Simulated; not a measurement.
# Time and memory for Tl₂MoO₄

```yaml
crystal:
  lattice:
    - [6.1820363214, 0.0, 0.0]
    - [-3.0910181607, 5.3538005015, 0.0]
    - [0.0, 0.0, 8.3099127]
  atoms:
    - { symbol: Tl, position: [0.3333333333, 0.6666666667, 0.31976674] }
    - { symbol: Tl, position: [0.0, 0.0, 0.5] }
    - { symbol: Tl, position: [0.6666666667, 0.3333333333, 0.68023326] }
    - { symbol: Tl, position: [0.0, 0.0, 0.0] }
    - { symbol: Mo, position: [0.6666666667, 0.3333333333, 0.18333231] }
    - { symbol: Mo, position: [0.3333333333, 0.6666666667, 0.81666769] }
    - { symbol: O, position: [0.17844461, 0.35688922, 0.74303528] }
    - { symbol: O, position: [0.6666666667, 0.3333333333, 0.96976804] }
    - { symbol: O, position: [0.82155539, 0.17844461, 0.25696472] }
    - { symbol: O, position: [0.82155539, 0.64311078, 0.25696472] }
    - { symbol: O, position: [0.64311078, 0.82155539, 0.74303528] }
    - { symbol: O, position: [0.35688922, 0.17844461, 0.25696472] }
    - { symbol: O, position: [0.17844461, 0.82155539, 0.74303528] }
    - { symbol: O, position: [0.3333333333, 0.6666666667, 0.03023196] }
kpoints:
  mp_grid: { grid: [5, 5, 3] }
scf:
  occupations: { method: fermi_dirac, width: 0.02 }
hamiltonian:
  xc: r2scan
  pseudopotentials: { kind: paw, frozen_core: stored }
output:
  forces: true
  stress: true
  populations: true
  efg: { quadrupole_moments_barn: { Mo: -0.022, O: -0.02558 } }
```

```sh
dft run input.yaml --threads 1 --pin off --max-ram 3072MiB --backend cpu --events-out ev --progress --plain --runs-dir out
```

It runs on 1 thread of AMD EPYC 9R45 96-Core Processor (Zen 5) (x86_64; 16 cores open to the job, memory cap 3.0 GiB, no GPU), a shared host with a load of 0.5 a core.

**Question.** Estimate the wall time and the peak memory.

**Answer.** About 13 s of wall time (13 s of CPU time) and 1.3 GiB. The run holds 128 valence electrons in 78 bands, about 7015 plane waves a k-point and 12 irreducible k-points, and took 8 SCF iterations. Times on a shared host vary by tens of per cent.
